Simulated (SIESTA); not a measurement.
The system is Hf.

```xyz
1
Lattice="-1.8050 1.8050 1.8050 1.8050 -1.8050 1.8050 1.8050 1.8050 -1.8050" Properties=species:S:1:pos:R:3 pbc="T T T"
Hf    0.0000    0.0000    0.0000
```

This isn't the form of Hf at room conditions, which is hcp.

- Program: SIESTA 5.4.2
- Task: relaxation of cell and atoms
- Functional: revPBE
- Potentials or basis: PseudoDojo 0.4 standard (PBE files)
- Basis: SZ (energy shift 0.01 Ry)
- Grid cutoff: 800 Ry
- Energy shift: 0.01 Ry
- k mesh: 8 × 8 × 8
- Occupations: fermi-dirac, width 0.05 eV
- Spin: non-collinear spin, ferromagnetic start
- Starting moments: [[0.5, 0.0, 0.0]] μB

At the start: pressure -22.5 GPa; volume 23.52 Å³/atom.

**Question.** How do energy, volume and symmetry change on relaxing?

**Answer.** Over 10 steps the energy falls by 343.9 meV/atom and the volume is 19.38 Å³/atom (-17.6 %); space group Im-3m (No. 229, to 0.05 Å); moment 0.00 μB per cell.

Step by step:
| step | energy change (eV) | largest force (eV/Å) | pressure (GPa) | volume (Å³) |
| --- | --- | --- | --- | --- |
| 1 | 0.0000 | 0.0000 | -22.54 | 23.52 |
| 2 | -0.0267 | 0.0000 | -21.93 | 23.33 |
| 3 | -0.3199 | 0.0000 | 8.63 | 18.49 |
| 4 | -0.3304 | 0.0000 | -5.87 | 20.10 |
| 5 | -0.3387 | 0.0000 | 3.75 | 18.96 |
| 6 | -0.3427 | 0.0000 | -1.87 | 19.59 |
| 7 | -0.3436 | 0.0000 | 0.78 | 19.29 |
| 8 | -0.3438 | 0.0000 | -0.26 | 19.41 |
| 9 | -0.3439 | 0.0000 | 0.06 | 19.37 |
| 10 | -0.3439 | 0.0000 | -0.01 | 19.38 |

Final structure:
```
Hf
1.0
    -1.69202    1.69202    1.69202
     1.69202   -1.69202    1.69202
     1.69202    1.69202   -1.69202
Hf
1
Direct
  0.00000 0.00000 0.00000
```

Caveat: the basis has no polarisation orbitals; short orbitals over semicore shells can move pressures by several GPa; the volume moved by over 15 %; the potentials were made for another functional, which shifts forces and pressure; the volume moved by -18 % from the deposited cell, more than functionals usually miss; the basis of atomic orbitals isn't converged, which shifts pressures, moduli and gaps.

Cost: the revPBE cell relaxation behind this needed 1.8 min (wall time) on one thread of Arm Neoverse V2. Command: `siesta < Hf.fdf > Hf.out 2>&1`. The host was shared with other jobs, which can slow a run.
